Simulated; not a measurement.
A plane-wave DFT run (scalar-relativistic PAW potentials unless the input names others): input and command.

```yaml
crystal:
  lattice:
    - [2.58246321, 0.0, 0.0]
    - [0.0, 2.58246321, 0.0]
    - [0.0, 0.0, 7.87510943]
  atoms:
    - { symbol: Ta, position: [0.0, 0.0, -0.008785388] }
    - { symbol: Ta, position: [0.5, 0.5, 0.1666666667] }
    - { symbol: Ta, position: [0.0, 0.0, 0.3421187213] }
    - { symbol: W, position: [0.5, 0.5, 0.5068054976] }
    - { symbol: W, position: [0.0, 0.0, 0.6666666667] }
    - { symbol: W, position: [0.5, 0.5, 0.8265278357] }
basis:
  ecutwfc: 420
kpoints:
  mp_grid: { grid: [12, 12, 4] }
hamiltonian:
  xc: pbe
scf:
  occupations: { method: gaussian, width: 0.1 }
  max_iter: 100
output:
  forces: true
  eigenvalues: true
  stress: true
```

```bash
dft run input.yaml --threads 2 --pin off --max-ram 5120MiB --backend cpu --events-out ev --progress --plain --runs-dir out
```

Abridged log:
```
Basis set: ecut = 420 eV, 1023 PW (Γ), exchange–correlation on 36×36×108 points (8 copies of the dense FFT grid, shifted against one another)
Bands: 49, of which v1, the nominal top of the filled ones, is band 41 counted from 1 (40 counted from 0)
Symmetry: 16 space group operations
k-points: 84 of 576
SCF iter   1: F=—  HF=-60927.325348 eV  |F-HF|=—  |Δ(HF+E_count)|=         —  Δρ=3.03e-1  dr2=4.51e2  ethr=1.77e-3  ⟨swp⟩=6.7  Hψ=17392  notcnv=0  defer=6
SCF iter   2: F=—  HF=-60902.184120 eV  |F-HF|=—  |Δ(HF+E_count)|=    2.51e1  Δρ=1.24e-1  dr2=7.84e1  ethr=1.77e-3  ⟨swp⟩=5.0  Hψ=10221  notcnv=0  defer=216
SCF iter   3: F=—  HF=-60896.754905 eV  |F-HF|=—  |Δ(HF+E_count)|=    5.43e0  Δρ=3.15e-2  dr2=2.18e0  ethr=1.77e-3  ⟨swp⟩=5.6  Hψ=10394  notcnv=0  defer=229
SCF iter   4: F=—  HF=-60896.561261 eV  |F-HF|=—  |Δ(HF+E_count)|=   1.94e-1  Δρ=5.48e-3  dr2=5.35e-2  ethr=1.77e-3  ⟨swp⟩=3.5  Hψ=6716  notcnv=0  defer=231
SCF iter   5: F=—  HF=-60896.556110 eV  |F-HF|=—  |Δ(HF+E_count)|=   5.15e-3  Δρ=1.12e-3  dr2=5.84e-4  ethr=6.61e-5  ⟨swp⟩=2.0  Hψ=5291  notcnv=0  defer=223
SCF iter   6: F=—  HF=-60896.556085 eV  |F-HF|=—  |Δ(HF+E_count)|=   2.44e-5  Δρ=2.35e-4  dr2=1.34e-4  ethr=7.20e-7  ⟨swp⟩=2.2  Hψ=6501  notcnv=0  defer=223
SCF iter   7: F=—  HF=-60896.556074 eV  |F-HF|=—  |Δ(HF+E_count)|=   1.17e-5  Δρ=3.92e-5  dr2=7.46e-7  ethr=1.66e-7  ⟨swp⟩=1.9  Hψ=4357  notcnv=0  defer=223
SCF iter   8: F=—  HF=-60896.556047 eV  |F-HF|=—  |Δ(HF+E_count)|=   2.62e-5  Δρ=8.23e-6  dr2=8.56e-8  ethr=1.23e-10  ⟨swp⟩=13.4  Hψ=22142  notcnv=0
SCF iter   9: F=-60896.556047 eV  HF=-60896.556047 eV  |F-HF|=5.02e-10  |Δ(HF+E_count)|=   1.21e-8  Δρ=1.47e-6  dr2=8.99e-10  ethr=1.06e-10  ⟨swp⟩=2.8  Hψ=13252  notcnv=0
SCF 1 converged in 9 iterations: F = -60896.556047 eV  dr2 = 8.99e-10
SCF converged after 9 iterations
Free energy (F): -60896.556047 eV
Harris-Foulkes:  -60896.556047 eV  (|F-HF|=5.02e-10)
Internal energy: -60896.545549 eV  (E = F + TS)
E sigma→0 (E₀):  -60896.550798 eV
Entropy (-TS):   -0.010498 eV (-1.750 meV/atom)
Fermi energy:    41.920190 eV
--- Forces (eV/Å), atoms counted from 1 ---
  atom   1  Ta     0.00000000     0.00000000     5.54638469
  atom   2  Ta     0.00000000     0.00000000     0.00000000
  atom   3  Ta     0.00000000     0.00000000    -5.54638469
  atom   4  W      0.00000000     0.00000000    -4.35250348
  atom   5  W      0.00000000     0.00000000     0.00000000
  atom   6  W      0.00000000     0.00000000     4.35250348
--- Stress (GPa, compression-positive) ---
      618.241416       0.000000       0.000000
        0.000000     618.241416       0.000000
        0.000000       0.000000     610.031901
  P = ⅓ Tr σ = 615.5049 GPa (6155.049 kbar)
```

Problem. The run was meant for a cell not far from equilibrium. What should be changed?

Solution. The fault is a lattice far too small (lattice vectors times 0.800). Setting it back cures it. The run converged all the same, with an energy at zero smearing 9.2 eV/atom above the reference's, pressure 615.50 GPa, largest force 5.546 eV/Å, no gap on the mesh, so convergence alone doesn't show that an input is right. A reference run of the cell with lattice vectors 3.2281 0.0000 0.0000; 0.0000 3.2281 0.0000; 0.0000 0.0000 9.8439 Å and the atoms in their places converged, and the end of its own relaxation has pressure 0.02 GPa, largest force 0.003 eV/Å, no gap on the mesh.

The run took 6.3 s on 2 threads of Intel(R) Xeon(R) Platinum 8488C (Sapphire Rapids), on a shared host, peak memory 0.51 GiB.